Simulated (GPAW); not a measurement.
MnI2:

```
I Mn
1.0
     8.32000    0.00000    0.00000
    -2.08000    3.60267    0.00000
     0.00000    0.00000    6.82000
I Mn
4 2
Direct
  0.33333 0.33333 0.75000
  0.83333 0.33333 0.75000
  0.16667 0.66667 0.25000
  0.66667 0.66667 0.25000
  0.00000 0.00000 0.00000
  0.50000 0.00000 0.00000
```

Alike in all runs: program GPAW 26.7.0; functional PBEsol; potentials or basis PAW data sets generated in the run's folder for this functional; cutoff 600 eV; basis pw; k mesh 5 × 5 × 3; occupations fermi-dirac, width 0.05 eV.

The same cell was started in several ways:

```tsv
start	free energy over the lowest (meV/atom)	net moment (μB)	site or absolute moments (μB)	gap
no spin polarisation	891.6	-	-	none (metal or under the smearing width)
collinear spin, ferromagnetic start of up to 5.5 μB	4.4	10.00	I +0.08; Mn +4.28	1.12 eV
collinear spin, antiferromagnetic start of up to 4 μB	0.0	0.00	I -0.02, +0.02; Mn +4.26, -4.26	1.38 eV
collinear spin, antiferromagnetic start of up to 5.5 μB	0.0	0.00	I -0.02, +0.02; Mn +4.26, -4.26	1.38 eV
collinear spin, ferromagnetic start of up to 4 μB	4.4	10.00	I +0.08; Mn +4.28	1.12 eV
```

The spin-polarised runs without a constraint all converged, yet they end up to 4 meV/atom apart: a converged run can sit in a state that isn't the lowest. Allowing spin polarisation gains 892 meV/atom. A still lower state may exist.

Caveats: spin-orbit coupling is left out, which moves the levels of the heavy elements (some runs); an odd mesh through Γ misses points on the zone boundary, where band edges often lie (some runs); semilocal functionals often make such compounds metallic where correlation or magnetic order opens a gap, which also shifts bond lengths (some runs).

Cost: 5 timed runs behind this (PBEsol single point; inputs of 6 atoms) took 6.6 to 10 min of wall time each (median 9.5 min), on one thread of Arm Neoverse V1. The hosts were shared with other jobs, which can slow a run.
